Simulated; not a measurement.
# YN (Fm-3m), two-dimensional strain map

These are results of an electronic-structure code, DFT LDA, scalar-relativistic, plane waves, PAW, not measurements. Cutoff 420 eV, Γ-centred 12×12×12 k-points, Gaussian smearing of 0.03 eV. No spin polarisation. Energies are free energies at this smearing, counted from the undisturbed cell; pressure is positive in compression.

The undisturbed cell (as given, not relaxed at this level; it stands at -6.0 GPa):

```
CELL_PARAMETERS angstrom
0.00000 2.43850 2.43850
2.43850 0.00000 2.43850
2.43850 2.43850 0.00000
ATOMIC_POSITIONS crystal
Y 0.00000 0.00000 0.00000
N 0.50000 0.50000 0.50000
```

The cell is strained by p along both x and y and by q along z, fractional coordinates fixed. Points are written (p, q).

p was sampled at -0.080, -0.040, 0.000, 0.040, 0.080 and q at -0.080, -0.040, 0.000, 0.040, 0.080.

**Question.** Where on the computed points is the energy highest, and how high?

**Answer.** At (0.080, 0.080): 454.8 meV/atom.

**Question.** Away from (0, 0), which computed point is lowest?

**Answer.** (0.000, -0.040): 5.6 meV/atom.

The map, in meV/atom:

```csv
p \ q,-0.080,-0.040,0.000,0.040,0.080
-0.080,418.9,284.2,229.5,226.2,254.5
-0.040,162.1,54.7,24.2,42.4,89.7
0.000,86.5,5.6,0.0,41.0,108.8
0.040,129.0,73.9,93.1,157.1,245.9
0.080,245.2,215.1,258.2,344.9,454.8
```

Cost: 25 runs of about 2 core-minutes in all, on Arm Neoverse N1 (shared hosts).